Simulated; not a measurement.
## Ta$_{4}$N$_{3}$: pressure against volume

Ta$_{4}$N$_{3}$, I4/mmm, a = 4.398 Å, c = 8.624 Å. The structure is a Materials Project entry; whether it is the stable form wasn't checked. The program: PBE, PAW, 420 eV, Γ-centred 12×12×12 mesh on 7 atoms, Gaussian smearing 0.10 eV; no spin polarisation. Shape and atoms are relaxed at each volume; pressure is positive in compression.

```tsv
V (Å³/atom)	P (GPa)
10.486	?
10.844	35.69
11.201	21.83
11.559	10.03
11.916	-0.02
12.273	-8.56
12.631	-15.84
13.108	-23.87
```

Question: Take V0 = 11.916 Å³/atom, count pressures from its P0 = -0.02 GPa, fit the third-order Birch–Murnaghan form to the other rows, and predict the missing pressure.

Answer: With the Eulerian strain f = ½[(V0/V)^(2/3) − 1] and y = (P − P0)/[3f(1 + 2f)^(5/2)], the form is the line y = B0 + 1.5 B0 (B0′ − 4) f. Rows (f, y): 0.03243, 313.7; 0.02106, 311.9; 0.01024, 311.0; -0.00974, 307.0; -0.01905, 305.0; -0.03079, 302.7. Means f = 0.0006917, y = 308.55; Σ(Δf)² = 0.003003, ΣΔfΔy = 0.5255; the slope is their ratio. y = 308.4 + 175.0 f GPa, so B0 = 308.4 GPa and B0′ = 4 + 2 × (175.0)/(3 × 308.4) = 4.38. At V = 10.486, f = 0.04448, y = 316.18 and P = 52.19 GPa. The run gave 52.01 GPa, so the fit is 0.18 GPa too high, a small miss on the scale of the series.

The cell has an odd number of electrons and ran without spin polarisation, so a magnetic or disproportionated state may lie lower. Spin–orbit coupling is left out, which can shift energies with elements as heavy as these.

Cost: 8 runs of about 16 core-minutes in all, on Intel Xeon Processor @ 2.70GHz (shared hosts).